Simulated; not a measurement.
Crystal: KCl (Sylvite).

```xyz
2
Lattice="0.0000 3.1465 3.1465 3.1465 0.0000 3.1465 3.1465 3.1465 0.0000" Properties=species:S:1:pos:R:3 pbc="T T T"
K     0.0000    0.0000    0.0000
Cl    3.1465    3.1465    3.1465
```

Base run:

- Program: an electronic-structure code
- Functional: r2SCAN
- Potentials or basis: all-electron LAPW, scalar-relativistic
- Cutoff: 139 eV (chosen from the basis error)
- Basis error allowed: 0.001 eV/atom
- k mesh: 7 × 7 × 7
- Occupations: fermi-dirac, width 0.05 eV
- Spin: no spin polarisation

Its results: band gap on the k mesh 5.83 eV, direct; pressure 0.0 GPa.

The run is repeated on the same cell with these changes: functional from r2SCAN to PBE. What comes out?

Band gap on the k mesh 5.19 eV, direct; pressure 0.8 GPa.

r2SCAN gives the wider gap, since meta-GGAs in the generalised Kohn-Sham scheme recover part of the derivative discontinuity.

Wall-clock times with 2 atoms in the input: PBE band structure, 11 s; r2SCAN band structure, 13 s. They ran on one thread of AMD EPYC 7R43 (Zen 3). Each time covers all that its run computed. The hosts were shared, and the program was a development build.
